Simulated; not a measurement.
# How far is PAW off for YAs?

```
CELL_PARAMETERS angstrom
0.00000 2.89300 2.89300
2.89300 0.00000 2.89300
2.89300 2.89300 0.00000
ATOMIC_POSITIONS crystal
Y 0.00000 0.00000 0.00000
As 0.50000 0.50000 0.50000
```

Atoms are numbered in the order listed.

The cell is COD entry 9008767, as deposited and not checked against the literature; nothing was relaxed.

Methods: DFT, PBEsol, PAW with the program's default frozen-core files, scalar-relativistic; DFT, PBEsol, all-electron LAPW, scalar-relativistic.

For PAW: a Γ-centred 12×12×12 k mesh, Fermi–Dirac smearing of 0.05 eV, cutoff 420 eV, no spin polarisation; the PAW files were made with PBE, and the program remakes their frozen cores for this functional. LAPW targets a basis error of 0.25 meV/atom. The runs share mesh, smearing and spin set-up. Plane-wave (PAW) pressures include the program's estimate of the Pulay term.

Stress and pressure are positive in compression.

Levels count from the Fermi level.

| quantity | PAW | LAPW |
| --- | --- | --- |
| pressure (GPa) | -1.56 | -1.56 |
| highest filled level at U (eV) | -1.455 | -1.455 |
| lowest empty level at U (eV) | 1.299 | 1.299 |
| highest filled level at W (eV) | -2.344 | -2.344 |
| lowest empty level at W (eV) | 2.752 | 2.753 |
| highest filled level at L (eV) | -2.036 | -2.036 |
| lowest empty level at L (eV) | 3.675 | 3.676 |

PAW's pressure differs from the LAPW value by about 0.01 GPa or less.

Of two timed runs behind this (inputs of 2 atoms), the shorter needed 6.7 s of wall time and the longer 29 s, on one thread of Arm Neoverse V1. Launch command: `dft run input.yaml --threads 1 --pin off --max-ram 2048MiB --backend cpu --events-out ev --progress --plain --runs-dir out`. The hosts were shared, so the times are rough. The program was a development build.
